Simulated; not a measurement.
Mo12HI, 14 atoms in the cell. The cell holds a slab with vacuum, 14 atoms: a = 5.442 Å, b = 5.442 Å, c = 22.443 Å, α = 90.00°, β = 90.00°, γ = 109.47°.  The cell isn't the ideal one: HI (flat) over a hollow site of the (1 1 0) slab of Mo, cut from the database cell, not relaxed.

| Item | Value |
| --- | --- |
| Program | unnamed code |
| Task | single point |
| Functional | PBE |
| Potentials or basis | built-in PAW |
| Cutoff | 420 eV (not typed: the program's choice for these potentials) |
| k mesh | 5 × 5 × 1 |
| Occupations | fermi-dirac, width 0.05 eV |
| Spin | no spin polarisation |
| Boundary along the surface normal | dipole_correction |
| Miller | [1, 1, 0] |
| Adsorbate | HI |
| Bulk formula | Mo |

Potentials or basis: built-in PAW.

Launch:

```bash
$ dft run input.yaml --threads 4 --pin off --max-ram 11264MiB --backend cpu --events-out ev --progress --plain --runs-dir out
```

Hardware: 4 threads of Arm Neoverse V1, on a shared host.

Problem. Estimate the wall time of this run.

Solution. It took 27 s on 4 threads of Arm Neoverse V1 (shared host), peak memory 1.9 GiB. Counts: scf iterations 9, plane waves 12227, k points 13, bands 112.
